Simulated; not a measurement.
Theory: DFT PBE, scalar-relativistic, plane waves, PAW. Settings: cutoff 420 eV, Γ-centred meshes spaced at most about 0.3 Å⁻¹, and about 0.25 Å⁻¹ or finer for metals (2π included), Gaussian smearing. No spin polarisation.

All energies are static (0 K, no zero-point motion).

Question: Which of these relaxed structures of Bi2Se3 is the lowest in energy?
A.

```
CELL_PARAMETERS angstrom
4.18493 0.00000 0.00000
-2.09246 3.62425 0.00000
0.00000 0.00000 10.68594
ATOMIC_POSITIONS crystal
Bi 0.66667 0.33333 0.81748
Bi 0.33333 0.66667 0.18252
Se 0.66667 0.33333 0.32910
Se 0.33333 0.66667 0.67090
Se 0.00000 0.00000 0.00000
```

B.

```
CELL_PARAMETERS angstrom
4.00241 0.00000 0.00000
0.00000 4.00241 0.00000
0.00000 0.00000 9.18633
ATOMIC_POSITIONS crystal
Bi 0.50000 0.50000 0.53714
Bi 0.00000 0.00000 0.77263
Se 0.00000 0.00000 0.42896
Se 0.50000 0.00000 0.03514
Se 0.00000 0.50000 0.03514
```

Answer: A. The other, B, lies 0.45 eV/atom higher. Forms: A P-3m1; B P4mm. Counting Se atoms around Bi (those within 1.25 times the shortest such distance or 1.15 times the sum of covalent radii, 1.27 where that leaves under three; a slash parts the counts of unlike sites): A has Bi 6; B has Bi 4/5. Both come from invented guesses. The lowest form computed isn't among them: it has the tetradymite type, space group R-3m (No. 166), 31.9 Å³/atom, is reached from a cell as deposited in COD and lies 1 meV/atom below the best shown.

Weakly bound directions are ill-defined at this level, which has no dispersion term (P-3m1, P4mm), and this can change margins and order among such cells. These runs have no spin–orbit coupling, which can matter for Bi. Cells relaxed within their symmetry can be saddle points. Some candidate types were left out of the draw beforehand, so a known form may be missing.
